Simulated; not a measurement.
Input of a run:

The input input.yaml:

```yaml
crystal:
  lattice:
    - [0.0, 2.3268543819, 2.3268543819]
    - [2.3268543819, 0.0, 2.3268543819]
    - [2.3268543819, 2.3268543819, 0.0]
  atoms:
    - { symbol: O, position: [0.0, 0.0, 0.0] }
    - { symbol: Li, position: [0.25, 0.25, 0.25] }
    - { symbol: Li, position: [0.75, 0.75, 0.75] }
hamiltonian:
  xc: revpbe
  pseudopotentials: { kind: paw }
  dispersion: d4
kpoints:
  mp_grid: { grid: [10, 10, 10] }
scf:
  occupations: { method: fermi_dirac, width: 0.05 }
output:
  forces: true
  stress: true
relax:
  f_tol: 0.01
  max_steps: 40
  cell: { stress_tol: 0.05 }
```

Potentials or basis: built-in PAW.

Launch:

```bash
$ dft run input.yaml --threads 2 --pin off --max-ram 5632MiB --backend cpu --events-out ev --progress --plain --runs-dir out
```

**Question.** Predict the relaxed cell.

**Answer.** a = 3.259 Å, b = 3.259 Å, c = 3.259 Å, α = 60.00°, β = 60.00°, γ = 60.00°.

**Question.** Estimate the space group after relaxing (to 0.05 Å).

**Answer.** Fm-3m (No. 225).

**Question.** What does it give for the relaxed volume?

**Answer.** 8.16 Å³/atom.

Step by step:
```
step  energy change (eV)  largest force (eV/Å)  volume (Å³)
   1              0.0000                0.0000        25.20
   2             -0.0031                0.0000        24.97
   3             -0.0064                0.0000        24.50
   4             -0.0049                0.0000        24.50
   5             -0.0049                0.0000        24.48
   6             -0.0049                0.0000        24.48
```

Caveat: the plane-wave basis is chosen anew once the cell has moved, so the energies of steps on either side of that aren't comparable; the pressure holds a Pulay correction of +0.4 GPa for the finite cutoff; the PAW data sets come from PBE, with cores solved anew for the run's functional, which leaves a small shift of forces and pressure.

The revPBE+D4 cell relaxation behind this (3 atoms in its input) needed 2.2 s of wall time on 2 threads of AMD EPYC 9R45 (Zen 5), with a peak memory of 0.34 GiB. The host was shared with other jobs. The program was a development build.
